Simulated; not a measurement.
# NbC (Niobocarbide) (Fm-3m): further runs

One crystal, NbC (Niobocarbide), is run at these levels: BLYP+D4, LDA, HSE06; tasks: single point, Wannier functions, equation of state, band structure.

Program: an electronic-structure code. These are calculated values, not measurements. Logs are shortened: lines on timing, memory, paths and dates and some standing lists are left out, and cuts for length are marked.

## (1) The structure

Symmetry: Fm-3m, No. 225, cubic system. The conventional cell has a = 4.469 Å, b = 4.469 Å, c = 4.469 Å, α = 90.00°, β = 90.00°, γ = 90.00°. Around Nb (site symmetry m-3m) lie 6 C at 2.23 Å. C (site symmetry m-3m) is surrounded by 6 Nb at 2.23 Å.

## (2) Single point, BLYP+D4, 11.16 Å³/atom

The input, input.yaml:

```yaml
crystal:
  lattice:
    - [0.0, 2.23455, 2.23455]
    - [2.23455, 0.0, 2.23455]
    - [2.23455, 2.23455, 0.0]
  atoms:
    - { symbol: Nb, position: [0.0, 0.0, 0.0] }
    - { symbol: C, position: [0.5, 0.5, 0.5] }
hamiltonian:
  xc: blyp
  pseudopotentials: { kind: nc }
  dispersion: d4
kpoints:
  mp_grid: { grid: [10, 10, 10] }
scf:
  occupations: { method: fermi_dirac, width: 0.1 }
output:
  forces: true
  stress: true
  eigenvalues: true
```

Potentials or basis: NC.

Started as:

```
dft run input.yaml --threads 2 --pin off --max-ram 5120MiB --backend cpu --events-out ev --progress --plain --runs-dir out
```

The log of the run:

```text
Warning: RAYON_NUM_THREADS=2 ignored (pool sized by the plan → 2); use --threads N
Engine: dft, aarch64-unknown-linux-gnu
Pseudopotentials: kind: nc
Pseudopotential: Nb, nc, valence charge 13, recommended cutoff 1115.666836 eV (normal), Nb.nc.paw
Pseudopotential: C, nc, valence charge 4, recommended cutoff 1115.666836 eV (normal), C.nc.paw
Functional definition: BLYP
  parameter beta = 0.0042
  parameter a = 0.04918
  parameter b = 0.132
  parameter c = 0.2533
  parameter d = 0.349
  exchange = b88_x(beta = beta)
  correlation = lyp_c(a = a, b = b, c = c, d = d)
Crystal: 2 atoms, lattice volume = 22.315 Å³
Basis set: ecut = 1115.666836 eV, 1917 PW (Γ), exchange–correlation on 72×72×72 points (8 copies of the dense FFT grid, shifted against one another)
Bands: 13, of which v1, the nominal top of the filled ones, is band 9 counted from 1 (8 counted from 0)
Symmetry: 48 space group operations
Space group: Fm-3m (ITA 225), of the structure as read, at distance tolerance 2.8e-5 Å
k-points: 47 of 1000
Non-local potential: Nb, projectors of the file, l = 0: 2, l = 1: 2, l = 2: 2, l = 3: 1
Non-local potential: C, projectors of the file, l = 0: 2, l = 1: 2
Initial density: superposition of atomic densities (chi_scale 0.1, normalization cell, long waves kept (reshape's long-wave potential 0.00 eV rms))
Initial wavefunctions: pseudopotential atomic-orbital guess
Functional: x = b88, c = lyp
SCF iter   1: F=—  HF=-1972.159974 eV  |F-HF|=—  |Δ(HF+E_count)|=         —  Δρ=1.83e-1  dr2=1.05e1  ethr=3.10e-3  ⟨swp⟩=6.0  Hψ=3893  notcnv=0
preconditioner: auto → none  [metal: Δε(μ)=0.267 eV  Ē_g=10.626 eV  σ=0.100 eV  W_gap=0.45  n_scr=8 (ndim 8)  ℏωp=23.6 eV  f_vac=0.000  D(μ)=0.54/eV (n_scr^D=0)  sad-step TF]
SCF iter   2: F=—  HF=-1969.686897 eV  |F-HF|=—  |Δ(HF+E_count)|=    2.47e0  Δρ=4.36e-2  dr2=4.31e-1  ethr=3.10e-3  ⟨swp⟩=6.2  Hψ=6745  notcnv=0  defer=3
automatic band count: the SCF goes on with 17 bands, as 13 were too few: the levels above may hold too much charge
SCF iter   3: F=—  HF=-1969.618788 eV  |F-HF|=—  |Δ(HF+E_count)|=   6.81e-2  Δρ=1.64e-2  dr2=2.10e-2  ethr=2.53e-3  ⟨swp⟩=2.1  Hψ=1461  notcnv=0  defer=88
SCF iter   4: F=—  HF=-1969.622950 eV  |F-HF|=—  |Δ(HF+E_count)|=   4.16e-3  Δρ=3.19e-3  dr2=2.22e-3  ethr=1.24e-4  ⟨swp⟩=2.9  Hψ=1081  notcnv=0  defer=88
SCF iter   5: F=—  HF=-1969.622780 eV  |F-HF|=—  |Δ(HF+E_count)|=   1.70e-4  Δρ=2.85e-4  dr2=5.22e-6  ethr=1.31e-5  ⟨swp⟩=2.4  Hψ=1062  notcnv=0  defer=88
SCF iter   6: F=—  HF=-1969.622794 eV  |F-HF|=—  |Δ(HF+E_count)|=   1.34e-5  Δρ=3.81e-5  dr2=7.31e-8  ethr=5.88e-10  ⟨swp⟩=11.3  Hψ=5680  notcnv=0
SCF iter   7: F=-1969.622794 eV  HF=-1969.622794 eV  |F-HF|=4.23e-10  |Δ(HF+E_count)|=   6.28e-8  Δρ=1.53e-6  dr2=2.16e-10  ethr=4.30e-10  ⟨swp⟩=3.9  Hψ=3245  notcnv=0
SCF 1 converged in 7 iterations: F = -1969.622794 eV  dr2 = 2.16e-10
SCF converged after 7 iterations
Free energy (F): -1969.622794 eV
Harris-Foulkes:  -1969.622794 eV  (|F-HF|=4.23e-10)
Internal energy: -1969.605131 eV  (E = F + TS)
E sigma→0 (E₀):  -1969.613963 eV
Entropy (-TS):   -0.017663 eV (-8.831 meV/atom)
Fermi energy:    19.492294 eV
--- Per-component energies (eV) ---
  E_band       = -21.086033
  E_kinetic    = 605.784483
  E_local      = -925.061492  (includes V_loc(G=0)·N_el)
  E_nonlocal   = 214.594422
  E_hartree    = 201.677696
  E_xc         = -516.274966
  E_vxc        = -319.758867  (∫ρ·V_xc dr)
  E_ewald      = -1549.049658
  E_disp       = -1.275617  (pairwise vdW)
  E_smearing   = -0.017663  (= −TS)
  E_closure    = 0.000000  (closes the sum)
  Σ components = -1969.622794   (vs F -1969.622794, Δ=0.00e0)
--- Forces (eV/Å), atoms counted from 1 ---
  atom   1  Nb    -0.00000000     0.00000000     0.00000000
  atom   2  C      0.00000000    -0.00000000     0.00000000
  max |Σ_I F_I| component: 7.66e-30 eV/Å
--- Stress (GPa, compression-positive) ---
        4.761220      -0.000000       0.000000
        0.000000       4.761220       0.000000
       -0.000000       0.000000       4.761220
  P = ⅓ Tr σ = 4.7612 GPa (47.612 kbar)
--- Band table (eV; the first three rows and the last of 47) ---
  k-point 0: bands = ["-36.3037", "-12.0320", "-12.0320", "-12.0320", "6.1577", "18.2050", "18.2050", "18.2050", "19.2416", "19.2416", "19.2416", "19.8381", "19.8381", "27.3441", "29.9427", "41.8695", "41.8695"]
  k-point 1: bands = ["-36.2937", "-12.1159", "-12.0398", "-12.0398", "6.4047", "17.2412", "17.5714", "17.5714", "18.6825", "18.6825", "19.7608", "21.5229", "21.5229", "27.7822", "30.5148", "40.1281", "40.7786"]
  k-point 2: bands = ["-36.2673", "-12.3304", "-12.0602", "-12.0602", "7.0896", "15.6908", "16.2389", "16.2389", "19.2715", "19.2715", "20.3549", "23.6651", "23.6651", "28.6253", "31.7864", "38.1032", "38.2137"]
  k-point 46: bands = ["-36.1625", "-12.6065", "-12.4703", "-12.3297", "8.1014", "15.1320", "15.1983", "15.3548", "20.2576", "21.6792", "22.6351", "24.2128", "25.1697", "32.1427", "32.5512", "33.5106", "36.9558"]
```

It took 2.4 s on 2 threads of Arm Neoverse V2, shared host; peak memory 0.3 GiB.

What came out:

```
Free energy            : -1969.6228 eV
Pressure               : 4.8 GPa
Band gap on the k mesh : none (metal or under the smearing width)
```

Caveat: the potentials were made for another functional, which shifts forces and pressure; pairwise dispersion overbinds metals, which lowers pressure and volume.

## (3) Wannier functions, BLYP+D4

The input, run.py:

```python
import json

import ase.io
import numpy as np
import spglib

import dft as az

atoms = ase.io.read("NbC.cif")
cell, frac, numbers = spglib.find_primitive((atoms.cell[:], atoms.get_scaled_positions(), atoms.numbers), symprec=1e-5)
atoms = ase.Atoms(numbers, cell=cell, scaled_positions=frac, pbc=True)

calculation = (
    az.Crystal.from_ase(atoms)
    .calculation()
    .kpoints(10, 10, 10)
    .functional("blyp", dispersion="d4")
    .pseudopotentials(kind="nc")
    .scf(extra_bands=14)
    .occupations(method="cold", width=0.05)
    .wannier(mesh=(6, 6, 6), projections=(az.TrialShell(site=1, l="p"), az.TrialShell(site=0, l="d")),
        minimise=True, disentanglement_window=(10.0, 31.5), disentanglement_frozen_window=(11.5, 19.8),
        write_xyz=True)
    .band_table(publish=True)
)
outcome = calculation.run(threads=2, events_out="events.jsonl")

report = outcome.report
for line in open("events.jsonl"):
    event = json.loads(line)
    if event["event"] == "scf_iter":
        d = event["data"]
        print(f"SCF {d['iter']:3d}  HF = {d['harris_foulkes_ev']:.6f} eV  dr2 = {d['dr2_ev']:.2e} eV")
    elif event["event"] in ("relax_step", "md_step"):
        d = event["data"]
        print(f"{event['event']} {d['step']:3d}  E = {d['lagrangian_ev']:.6f} eV")
np.set_printoptions(precision=5, suppress=True, linewidth=110)
print("converged:", report["converged"], "after", report["n_iterations"], "iterations")
print(f"free energy {report['free_energy_ev']:.6f} eV, Fermi level {report['fermi_energy_ev']:.4f} eV")
for key in ("band_edges_ev", "magnetization_mub", "site_moments_mub", "site_moments_nc_mub", "forces_ev_ang",
                "stress_gpa", "kpoints_frac", "eigenvalues_ev"):
    if report.get(key) is not None:
        print(key, np.array(report[key]), sep="\n")
```

The input, NbC.cif:

```cif
data_NbC
_cell_length_a 4.46910000
_cell_length_b 4.46910000
_cell_length_c 4.46910000
_cell_angle_alpha 90.00000000
_cell_angle_beta 90.00000000
_cell_angle_gamma 90.00000000
_space_group_name_H-M_alt 'Fm-3m'
_space_group_name_Hall '-F 4 2 3'
_space_group_IT_number 225
loop_
_space_group_symop_operation_xyz
'x,y,z'
'-x,-y,-z'
'-y,x,z'
'y,-x,-z'
'-x,-y,z'
'x,y,-z'
'y,-x,z'
'-y,x,-z'
'x,-y,-z'
'-x,y,z'
'-y,-x,-z'
'y,x,z'
'-x,y,-z'
'x,-y,z'
'y,x,-z'
'-y,-x,z'
'z,x,y'
'-z,-x,-y'
'z,-y,x'
'-z,y,-x'
'z,-x,-y'
'-z,x,y'
'z,y,-x'
'-z,-y,x'
'-z,x,-y'
'z,-x,y'
'-z,-y,-x'
'z,y,x'
'-z,-x,y'
'z,x,-y'
'-z,y,x'
'z,-y,-x'
'y,z,x'
'-y,-z,-x'
'x,z,-y'
'-x,-z,y'
'-y,z,-x'
'y,-z,x'
'-x,z,y'
'x,-z,-y'
'-y,-z,x'
'y,z,-x'
'-x,-z,-y'
'x,z,y'
'y,-z,-x'
'-y,z,x'
'x,-z,y'
'-x,z,-y'
'x,y+1/2,z+1/2'
'-x,-y+1/2,-z+1/2'
'-y,x+1/2,z+1/2'
'y,-x+1/2,-z+1/2'
[... 63 lines left out ...]
'-z+1/2,y,-x+1/2'
'z+1/2,-x,-y+1/2'
'-z+1/2,x,y+1/2'
'z+1/2,y,-x+1/2'
'-z+1/2,-y,x+1/2'
'-z+1/2,x,-y+1/2'
'z+1/2,-x,y+1/2'
'-z+1/2,-y,-x+1/2'
'z+1/2,y,x+1/2'
'-z+1/2,-x,y+1/2'
'z+1/2,x,-y+1/2'
'-z+1/2,y,x+1/2'
'z+1/2,-y,-x+1/2'
'y+1/2,z,x+1/2'
'-y+1/2,-z,-x+1/2'
'x+1/2,z,-y+1/2'
'-x+1/2,-z,y+1/2'
'-y+1/2,z,-x+1/2'
'y+1/2,-z,x+1/2'
'-x+1/2,z,y+1/2'
'x+1/2,-z,-y+1/2'
'-y+1/2,-z,x+1/2'
'y+1/2,z,-x+1/2'
'-x+1/2,-z,-y+1/2'
'x+1/2,z,y+1/2'
'y+1/2,-z,-x+1/2'
'-y+1/2,z,x+1/2'
'x+1/2,-z,y+1/2'
'-x+1/2,z,-y+1/2'
'x+1/2,y+1/2,z'
'-x+1/2,-y+1/2,-z'
'-y+1/2,x+1/2,z'
'y+1/2,-x+1/2,-z'
'-x+1/2,-y+1/2,z'
'x+1/2,y+1/2,-z'
'y+1/2,-x+1/2,z'
'-y+1/2,x+1/2,-z'
'x+1/2,-y+1/2,-z'
'-x+1/2,y+1/2,z'
'-y+1/2,-x+1/2,-z'
'y+1/2,x+1/2,z'
'-x+1/2,y+1/2,-z'
'x+1/2,-y+1/2,z'
'y+1/2,x+1/2,-z'
'-y+1/2,-x+1/2,z'
'z+1/2,x+1/2,y'
'-z+1/2,-x+1/2,-y'
'z+1/2,-y+1/2,x'
'-z+1/2,y+1/2,-x'
'z+1/2,-x+1/2,-y'
'-z+1/2,x+1/2,y'
'z+1/2,y+1/2,-x'
'-z+1/2,-y+1/2,x'
'-z+1/2,x+1/2,-y'
'z+1/2,-x+1/2,y'
'-z+1/2,-y+1/2,-x'
'z+1/2,y+1/2,x'
'-z+1/2,-x+1/2,y'
'z+1/2,x+1/2,-y'
'-z+1/2,y+1/2,x'
'z+1/2,-y+1/2,-x'
'y+1/2,z+1/2,x'
'-y+1/2,-z+1/2,-x'
'x+1/2,z+1/2,-y'
'-x+1/2,-z+1/2,y'
'-y+1/2,z+1/2,-x'
'y+1/2,-z+1/2,x'
'-x+1/2,z+1/2,y'
'x+1/2,-z+1/2,-y'
'-y+1/2,-z+1/2,x'
'y+1/2,z+1/2,-x'
'-x+1/2,-z+1/2,-y'
'x+1/2,z+1/2,y'
'y+1/2,-z+1/2,-x'
'-y+1/2,z+1/2,x'
'x+1/2,-z+1/2,y'
'-x+1/2,z+1/2,-y'
loop_
_atom_site_label
_atom_site_type_symbol
_atom_site_symmetry_multiplicity
_atom_site_Wyckoff_symbol
_atom_site_fract_x
_atom_site_fract_y
_atom_site_fract_z
_atom_site_occupancy
Nb1 Nb 4 a 0.0000000000 0.0000000000 0.0000000000 1
C1 C 4 b 0.5000000000 0.0000000000 0.0000000000 1
```

Potentials or basis: NC.

Started as:

```
python run.py
```

The log of the run:

```text
DeckWarning: basis.ecutwfc = 1115.666836 eV, auto-derived from the records' recommended cutoffs: set by Nb (normal level)
PlacementWarning: RAYON_NUM_THREADS=2 ignored (pool sized by the plan → 2); use plan(threads=…)
RunWarning: eigensolver did not converge (k=5): 1 band(s) unlocked after 20 sweeps at ethr=1.00e-12 eV (lowest unlocked band 22, counted from 0; max residual 4.54e-6 eV among the unlocked bands, 4.54e-6 eV over every band); it also stands for any lines of this kind, at other spin channels or k-points, that are folded behind it: those get no warning and are in no list of notices (the docstring of `dft.RunWarning` has the rule; [...]
SCF   1  HF = -1972.152778 eV  dr2 = 1.05e+01 eV
SCF   2  HF = -1969.683139 eV  dr2 = 4.32e-01 eV
SCF   3  HF = -1969.610992 eV  dr2 = 2.08e-02 eV
SCF   4  HF = -1969.615088 eV  dr2 = 1.58e-03 eV
SCF   5  HF = -1969.615135 eV  dr2 = 5.94e-06 eV
SCF   6  HF = -1969.615149 eV  dr2 = 3.84e-07 eV
SCF   7  HF = -1969.615149 eV  dr2 = 8.29e-10 eV
converged: True after 7 iterations
free energy -1969.615149 eV, Fermi level 19.3671 eV
magnetization_mub
0.0
kpoints_frac
[[ 0.   0.   0. ]
 [ 0.   0.   0.1]
 [ 0.   0.   0.2]
 [ 0.   0.   0.3]
 [ 0.   0.   0.4]
 [ 0.   0.  -0.5]
 [ 0.   0.1  0.1]
[... 37 lines left out ...]
 [ 0.2  0.4 -0.4]
 [ 0.2  0.4 -0.3]
 [ 0.2 -0.5 -0.3]]
eigenvalues_ev
[[-36.30777 -12.03574 -12.03574 ...  45.72211  49.12415  49.12415]
 [-36.29775 -12.11959 -12.04354 ...  47.11536  48.49434  48.49434]
 [-36.27143 -12.33398 -12.06391 ...  48.33736  48.33736  48.46224]
 ...
 [-36.17546 -12.63371 -12.44204 ...  46.51795  47.2157   48.10483]
 [-36.16996 -12.59613 -12.5029  ...  46.50915  47.19424  49.54569]
 [-36.1666  -12.61005 -12.47392 ...  46.78198  47.93583  49.70821]]
```

Wall time 5.4 s (2 threads of Arm Neoverse V2, shared host); peak memory 0.47 GiB.

Results:

| Item | Value |
| --- | --- |
| Free energy | -1969.6151 eV |
| Band gap on the k mesh | none (metal or under the smearing width) |
| Total Wannier spread | 10.51 Å² over 8 functions |

Wannier centres (Å) and spreads (Å²):
| function | x | y | z | spread |
| --- | --- | --- | --- | --- |
| 1 | 2.235 | 2.235 | 2.235 | 1.285 |
| 2 | 2.235 | 2.235 | 2.235 | 1.285 |
| 3 | 2.235 | 2.235 | 2.235 | 1.285 |
| 4 | 0.000 | 0.000 | 0.000 | 1.294 |
| 5 | 0.000 | 0.000 | 0.000 | 1.294 |
| 6 | 0.000 | 0.000 | 0.000 | 1.294 |
| 7 | 0.000 | 0.000 | 0.000 | 1.384 |
| 8 | 0.000 | 0.000 | 0.000 | 1.384 |

Caveat: the potentials were made for another functional, which shifts forces and pressure; pairwise dispersion overbinds metals, which lowers pressure and volume; some levels weren't fully converged.

## (4) Equation of state, LDA (volume scaled by 0.96)

The input, run.py:

```python
import json

import ase.io
import numpy as np
from ase.calculators.calculator import CalculationFailed, Calculator
from ase.stress import full_3x3_to_voigt_6_stress
from ase.units import GPa
from ase.eos import EquationOfState

import dft as az

class DftCalculator(Calculator):
    implemented_properties = ["energy", "free_energy", "forces", "stress", "magmom"]

    def calculate(self, atoms, properties, system_changes):
        super().calculate(atoms, properties, system_changes)
        structure = atoms.copy()
        structure.set_constraint()
        structure.set_momenta(None)
        structure.set_masses(None)
        outcome = (
            az.Crystal.from_ase(structure)
            .calculation()
            .basis(xc_grid=2)
            .kpoints(10, 10, 10)
            .functional("lda")
            .pseudopotentials(kind="paw", accuracy="stringent", xc_functional="pbe")
            .scf(tolerance=2e-10)
            .occupations(method="fermi_dirac", width=0.05)
            .forces()
            .stress()
            .run(threads=2)
        )
        if not outcome.report["converged"]:
            raise CalculationFailed("SCF not converged")
        report = outcome.report
        self.results = {
            "free_energy": report["lagrangian_ev"],
            "energy": report["lagrangian_ev"],
            "forces": np.array(report["forces_ev_ang"]),
            "stress": -GPa * full_3x3_to_voigt_6_stress(report["stress_gpa"]),
            "magmom": report["magnetization_mub"],
        }

np.set_printoptions(precision=5, suppress=True, linewidth=110)
atoms = ase.io.read("NbC.cif")
atoms.info.pop("occupancy", None)
atoms.calc = DftCalculator()
cell = atoms.cell.copy()
volumes, energies = [], []
for x in (0.94, 0.96, 0.98, 1.0, 1.02, 1.04, 1.06):
    atoms.set_cell(cell * x ** (1 / 3), scale_atoms=True)
    volumes.append(atoms.get_volume() / len(atoms))
    energies.append(atoms.get_potential_energy() / len(atoms))
    print(f"x {x:.2f}  V = {volumes[-1]:.4f} A^3/atom  E = {energies[-1]:.6f} eV/atom  P = {-atoms.get_stress()[:3].mean() / GPa:.3f} GPa")
v0, e0, b0 = EquationOfState(volumes, energies, eos="birchmurnaghan").fit()
print(f"V0 = {v0:.4f} A^3/atom, E0 = {e0:.6f} eV/atom, B0 = {b0 / GPa:.2f} GPa")
```

The input, NbC.cif:

```cif
data_NbC
_cell_length_a 3.11742121
_cell_length_b 3.11742121
_cell_length_c 3.11742121
_cell_angle_alpha 60.00000000
_cell_angle_beta 60.00000000
_cell_angle_gamma 60.00000000
_space_group_name_H-M_alt 'P1'
_space_group_name_Hall 'P 1'
_space_group_IT_number 1
loop_
_space_group_symop_operation_xyz
'x,y,z'
loop_
_atom_site_label
_atom_site_type_symbol
_atom_site_symmetry_multiplicity
_atom_site_Wyckoff_symbol
_atom_site_fract_x
_atom_site_fract_y
_atom_site_fract_z
_atom_site_occupancy
Nb1 Nb 1 a 0.0000000000 0.0000000000 0.0000000000 1
C1 C 1 a 0.5000000000 0.5000000000 0.5000000000 1
```

Potentials or basis: SSSP precision PAW.

Started as:

```
python run.py
```

Run time: 6.7 s. Hardware: 2 threads of Arm Neoverse V2, shared host; peak memory 0.45 GiB.

It converged, with:

```yaml
Equilibrium_volume: 10.86 Å³/atom
Bulk_modulus: 334 GPa
Pressure_derivative_of_the_bulk_modulus: 4.2
```

Energy against volume, from the lowest point:
| volume (Å³/atom) | energy (meV/atom) |
| --- | --- |
| 10.069 | 67.96 |
| 10.283 | 34.64 |
| 10.497 | 12.95 |
| 10.711 | 1.76 |
| 10.926 | 0.00 |
| 11.140 | 6.76 |
| 11.354 | 21.26 |

[end of part 1 of 2]
